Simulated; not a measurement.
Cd2SeS:

```
Cd Se S
1.0
     4.29765    0.00000    0.00000
    -2.14883    3.72188    0.00000
     0.00000    0.00000    7.00787
Cd Se S
2 1 1
Direct
  0.33333 0.66667 0.00964
  0.00000 0.00000 0.49023
  0.33333 0.66667 0.62575
  0.00000 0.00000 0.12238
```

The cell comes from a database or a generator and needn't be the stable form of this composition.

- Program: an electronic-structure code
- Task: relaxation of cell and atoms
- Functional: r2SCAN
- Dispersion: D3(BJ)-ATM
- Potentials or basis: built-in PAW
- Cutoff: 500 eV (not typed: the program's choice for these potentials)
- k mesh: 7 × 7 × 4
- Occupations: fermi-dirac, width 0.05 eV
- Spin: no spin polarisation

At the start: volume 28.02 Å³/atom.

Problem. How do energy, volume and symmetry change on relaxing?

Solution. It ends after 5 steps and the volume is 26.76 Å³/atom (-4.5 %); space group P3m1 (No. 156, to 0.05 Å).

The path:
| step | energy change (eV) | largest force (eV/Å) | volume (Å³) |
| --- | --- | --- | --- |
| 1 | 0.0000 | 0.0254 | 112.09 |
| 2 | -0.0347 | 0.1010 | 105.29 |
| 3 | -0.0406 | 0.0071 | 107.19 |
| 4 | -0.0407 | 0.0005 | 107.05 |
| 5 | -0.0395 | 0.0005 | 107.05 |

Final structure:
```cif
data_structure
_symmetry_space_group_name_H-M 'P 1'
_symmetry_Int_Tables_number 1
_cell_length_a 4.2318
_cell_length_b 4.2318
_cell_length_c 6.9027
_cell_angle_alpha 90.000
_cell_angle_beta 90.000
_cell_angle_gamma 120.000
_cell_volume 107.05
loop_
_atom_site_label
_atom_site_type_symbol
_atom_site_fract_x
_atom_site_fract_y
_atom_site_fract_z
_atom_site_occupancy
Cd1 Cd 0.33333 0.66667 0.01063 1
Cd2 Cd 0.00000 0.00000 0.48916 1
Se1 Se 0.33333 0.66667 0.62666 1
S1 S 0.00000 0.00000 0.12155 1
```

Caveat: the plane-wave basis is chosen anew once the cell has moved, so the energies of steps on either side of that aren't comparable; the PAW data sets come from PBE, with cores solved anew for the run's functional, which leaves a small shift of forces and pressure.

Run time: the run behind this (4 atoms in its input) took 17 s on 2 threads of AMD EPYC 9R45 (Zen 5), with a peak memory of 0.71 GiB. Command: `dft run input.yaml --threads 2 --pin off --max-ram 5632MiB --backend cpu --events-out ev --progress --plain --runs-dir out`. The host was shared with other jobs. The program was a development build.
